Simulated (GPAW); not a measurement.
Set up this calculation in GPAW 26.7.0, as an ASE script.

```yaml
Task: equation of state
Functional: OLYP
Dispersion: D3(BJ)
Potentials_or_basis: PAW data sets generated in the run's folder for this functional
Cutoff: 600 eV
Basis: pw
k_mesh: 11 × 11 × 11
Occupations: fermi-dirac, width 0.05 eV
Spin: no spin polarisation
Eigensolver: davidson
Maxiter: 150
Eos_scales: "[0.94, 0.96, 0.98, 1.0, 1.02, 1.04, 1.06]"
```

The structure of Al lies in Al.cif:

```cif
data_Al
_cell_length_a 2.86350669
_cell_length_b 2.86350669
_cell_length_c 2.86350669
_cell_angle_alpha 60.00000000
_cell_angle_beta 60.00000000
_cell_angle_gamma 60.00000000
_space_group_name_H-M_alt 'P1'
_space_group_name_Hall 'P 1'
_space_group_IT_number 1
loop_
_space_group_symop_operation_xyz
'x,y,z'
loop_
_atom_site_label
_atom_site_type_symbol
_atom_site_symmetry_multiplicity
_atom_site_Wyckoff_symbol
_atom_site_fract_x
_atom_site_fract_y
_atom_site_fract_z
_atom_site_occupancy
Al1 Al 1 a 0.0000000000 0.0000000000 0.0000000000 1
```

One way to write it, as run:

run.py

```python
from ase.calculators.mixing import SumCalculator
from ase.eos import EquationOfState
from ase.io import Trajectory, read
from ase.units import GPa
from dftd3.ase import DFTD3
from gpaw import GPAW, PW, setup_paths

setup_paths.insert(0, '.')

atoms = read('Al.cif')

traj = Trajectory('eos.traj', 'w')
volumes, energies = [], []
for x in [0.94, 0.96, 0.98, 1.0, 1.02, 1.04, 1.06]:
    a = atoms.copy()
    a.set_cell(atoms.cell * x**(1 / 3), scale_atoms=True)
    calc = GPAW(mode=PW(600),
                xc='GGA_X_OPTX+GGA_C_LYP',
                kpts={'size': (11, 11, 11), 'gamma': True},
                occupations={'name': 'fermi-dirac', 'width': 0.05},
                nbands=7,
                convergence={'density': 1e-05, 'energy': 1e-05},
                eigensolver='davidson',
                maxiter=150,
                txt=f'eos-{x:.2f}.txt')
    a.calc = SumCalculator([calc, DFTD3(method='olyp', damping='d3bj')])
    energies.append(a.get_potential_energy())
    volumes.append(a.get_volume())
    p = -a.get_stress()[:3].mean() / GPa
    calc.write(f'eos-{x:.2f}.gpw')
    traj.write(a)
    print(f'{x:.2f} {volumes[-1]:10.4f} A^3 {energies[-1]:14.6f} eV {p:9.3f} GPa', flush=True)

v0, e0, B = EquationOfState(volumes, energies, eos='birchmurnaghan').fit()
print(f'V0 = {v0:.4f} A^3, E0 = {e0:.6f} eV, B0 = {B / GPa:.2f} GPa')
```

Potentials or basis: PAW data sets generated in the run's folder for this functional, pw.

Command:

```sh
$ gpaw-setup -f GGA_X_OPTX+GGA_C_LYP Al
$ OMP_NUM_THREADS=1 python run.py
```

Results of the run:

```
Equilibrium volume : 14.59 Å³/atom (rough: see the caveat)
Bulk modulus       : 109 GPa (rough)
```

Caveat: the minimum lies near or beyond the end of the volumes run.

It took 38 s on 1 thread of Arm Neoverse V1, on a shared host, peak memory 0.16 GiB.
